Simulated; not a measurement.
Property card for CoAs

Theory: DFT r2SCAN, scalar-relativistic, plane waves, PAW.

Cutoff 500 eV; k points 14×14×8 on the computed 4-atom cell (Γ-centred); Gaussian smearing, width 0.10 eV; no spin polarisation.

The structure is relaxed at this level of theory with its symmetry kept. Whether it is the stable form of this composition wasn't checked.

```
Co As
1.0
     1.76479   -3.05672    0.00000
     1.76479    3.05672    0.00000
     0.00000    0.00000    4.98451
Co As
2 2
Direct
  0.00000 0.00000 0.00000
  0.00000 0.00000 0.50000
  0.66665 0.33335 0.25000
  0.33335 0.66665 0.75000
```

| Quantity | Value |
| --- | --- |
| Space group | P6_3/mmc (No. 194) |
| Volume per atom | 13.44 Å³ |
| Formation energy from the elements' standard states (uncorrected) | -0.176 eV/atom |
| Generalised Kohn–Sham band gap | none (metal) |
| Density of states at the Fermi level | 2.26 states/eV per cell |
| Löwdin character within 0.5 eV of the Fermi level | Co 3d 70 %, As 4p 24 % |
| Bader charges (e) | Co (2 in the cell) 0.17, As (2 in the cell) -0.17 |

A ferromagnetic start lost its moments in a first run, so spin was left out; other magnetic orders weren't tried.

Time and hardware: 3 timed runs behind this (inputs of 2 to 4 atoms) needed 47 s to 6.5 min of wall time each, on one thread (processor not recorded). For example: r2SCAN single point, 6.5 min. The program was a development build.
